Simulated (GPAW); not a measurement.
Wanted: an ASE script for a GPAW 26.7.0 run.

| Item | Value |
| --- | --- |
| Task | equation of state |
| Functional | r2SCAN |
| Dispersion | D3(BJ) |
| Potentials or basis | GPAW PAW data sets (gpaw-data 1.2.1) |
| Cutoff | 800 eV |
| Basis | pw |
| k mesh | 6 × 6 × 6 |
| Occupations | fermi-dirac, width 0.05 eV |
| Spin | no spin polarisation |
| Maxiter | 150 |
| Eos scales | [0.94, 0.96, 0.98, 1.0, 1.02, 1.04, 1.06] |

The structure of NaCl lies in POSCAR:

```
NaCl
1.0
    3.5021900000      0.0000000000      0.0000000000
    0.0000000000      3.5021900000      0.0000000000
    0.0000000000      0.0000000000      3.5021900000
Cl Na
1 1
Direct
    0.5000000000      0.5000000000      0.5000000000
    0.0000000000      0.0000000000      0.0000000000
```

Measurements of this composition are mostly on another form, of space group No. 225.

These files were run (other wordings do the same):

run.py

```python
from ase.calculators.mixing import SumCalculator
from ase.eos import EquationOfState
from ase.io import Trajectory, read
from ase.units import GPa
from dftd3.ase import DFTD3
from gpaw import GPAW, PW

atoms = read('POSCAR')

traj = Trajectory('eos.traj', 'w')
volumes, energies = [], []
for x in [0.94, 0.96, 0.98, 1.0, 1.02, 1.04, 1.06]:
    a = atoms.copy()
    a.set_cell(atoms.cell * x**(1 / 3), scale_atoms=True)
    calc = GPAW(mode=PW(800),
                xc='MGGA_X_R2SCAN+MGGA_C_R2SCAN',
                kpts={'size': (6, 6, 6), 'gamma': True},
                occupations={'name': 'fermi-dirac', 'width': 0.05},
                nbands=15,
                convergence={'density': 1e-05, 'energy': 1e-05},
                maxiter=150,
                txt=f'eos-{x:.2f}.txt')
    a.calc = SumCalculator([calc, DFTD3(method='r2scan', damping='d3bj')])
    energies.append(a.get_potential_energy())
    volumes.append(a.get_volume())
    p = -a.get_stress()[:3].mean() / GPa
    calc.write(f'eos-{x:.2f}.gpw')
    traj.write(a)
    print(f'{x:.2f} {volumes[-1]:10.4f} A^3 {energies[-1]:14.6f} eV {p:9.3f} GPa', flush=True)

v0, e0, B = EquationOfState(volumes, energies, eos='birchmurnaghan').fit()
print(f'V0 = {v0:.4f} A^3, E0 = {e0:.6f} eV, B0 = {B / GPa:.2f} GPa')
```

Potentials or basis: GPAW PAW data sets (gpaw-data 1.2.1), pw.

The run is started by

```console
$ OMP_NUM_THREADS=1 python run.py
```

It gave:

```json
{
 "Equilibrium volume": "20.16 Å³/atom (rough: see the caveat)",
 "Bulk modulus": "32 GPa (rough)"
}
```

Caveat: the minimum lies near or beyond the end of the volumes run; the PAW data sets were made with another functional, which shifts forces and pressure a little.

Wall time 2.6 min on 1 thread of Intel(R) Xeon(R) 6975P-C (Granite Rapids) (shared host), peak memory 0.54 GiB.
